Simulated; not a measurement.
# One structure type, 3 elements: BaF2, BaH2, BaBr2

Computed with an electronic-structure code: DFT, PBE, plane waves and PAW, scalar-relativistic, 420 eV cutoff. The cells come from the COD and the Materials Project (computed, not necessarily observed phases), with the atoms as given or relaxed (PBE, cell held). Spin–orbit coupling is left out, which moves gradients at and beside heavy atoms (Ba) by some per cent and at some sites by far more. All compounds take space group Pnma with the same Wyckoff sites and nearly the same cell shape, and differ in the element M (F, H, Br). Sites are named by their Wyckoff letter. V_zz in 10²¹ V/m².

```json
{"M": "F", "compound": "BaF2", "source": "MP", "cell edges (Å)": "6.714, 4.053, 7.979", "first shell of Ba on c": "9 F at 2.61–3.02 Å", "Ba on c: V_zz (η)": "-7.31 (0.77)"}
{"M": "H", "compound": "BaH2", "source": "MP", "cell edges (Å)": "6.843, 4.178, 7.891", "first shell of Ba on c": "9 H at 2.61–3.02 Å", "Ba on c: V_zz (η)": "5.09 (0.88)"}
{"M": "Br", "compound": "BaBr2", "source": "COD, relaxed", "cell edges (Å)": "8.276, 4.956, 9.919", "first shell of Ba on c": "9 Br at 3.22–3.79 Å", "Ba on c: V_zz (η)": "?"}
```

Task: Estimate the values withheld for BaBr2.

Result: Ba on c: -4.31 (0.68).

Timing: 3 timed runs behind this (inputs of 12 atoms) needed 11 s to 1.9 min of wall time each, on one thread of Arm Neoverse V1 or Arm Neoverse V2 (where recorded). Launch command: `dft run input.yaml --threads 1 --pin off --max-ram 2560MiB --backend cpu --events-out ev --progress --plain --runs-dir out`. Some hosts were shared, and the program was a development build.
